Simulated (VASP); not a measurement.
Write the native input for VASP 6.6.1 that does the following.

```yaml
Task: single point
Functional: PBEsol
Potentials_or_basis: VASP PAW PBE potentials, release 64 (Cr_pv, B)
Cutoff: 520 eV
k_mesh: 8 × 8 × 8
Occupations: fermi-dirac, width 0.05 eV
Spin: collinear spin, random start
Starting_moments: "[0.96, 0.0, 0.0, 0.0, 0.0] μB"
Hubbard_terms: Cr d U = 5 eV
Further_INCAR_settings: ALGO = Normal; EDIFF = 1e-07; NBANDS = 24
```

The structure of CrB4 lies in POSCAR:

```
CrB4
1.0
   -1.4358500000      2.3741000000      2.7428000000
    1.4358500000     -2.3741000000      2.7428000000
    1.4358500000      2.3741000000     -2.7428000000
Cr B
1 4
Direct
    0.0000000000      0.0000000000      0.0000000000
    0.5374000000      0.3441000000      0.1933000000
    0.4626000000      0.6559000000      0.8067000000
    0.8492000000      0.6559000000      0.1933000000
    0.1508000000      0.3441000000      0.8067000000
```

The input as run:

INCAR

```
  ALGO = Normal
  EDIFF = 1E-7
  ENCUT = 520
  GGA = PS
  ISIF = 2
  ISMEAR = -1
  ISPIN = 2
  LASPH = True
  LCHARG = True
  LDAU = True
  LDAUJ = 0 0
  LDAUL = 2 -1
  LDAUPRINT = 1
  LDAUTYPE = 2
  LDAUU = 5 0
  LELF = True
  LMAXMIX = 4
  LORBIT = 11
  LREAL = False
  LVHAR = True
  LWAVE = False
  MAGMOM = 0.96 0 0 0 0
  NBANDS = 24
  NELM = 120
  PREC = Accurate
  SIGMA = 0.05
```

KPOINTS

```
k-points
0
Gamma
  8 8 8
```

Potentials or basis: VASP PAW PBE potentials, release 64 (Cr_pv, B).

The run is started by

```sh
$ cat potpaw_PBE.64/Cr_pv/POTCAR potpaw_PBE.64/B/POTCAR > POTCAR
$ mpirun -np 1 vasp_std > vasp.out
```

It gave:

| Item | Value |
| --- | --- |
| Pressure | -4.2 GPa |
| Largest force | 0.365 eV/Å |
| Band gap on the k mesh | none (metal or under the smearing width) |
| Net moment | 0.00 μB per cell |
| Valence electrons inside the program's atomic spheres | Cr 11.39; B 1.95 |

Caveat: the PAW data sets were made with another functional, which shifts forces and pressure a little; the U is typed as a test and isn't derived for this compound.

Wall time 8.5 min on 1 thread of Intel(R) Xeon(R) Platinum 8488C (Sapphire Rapids), on a shared host, peak memory 0.27 GiB.
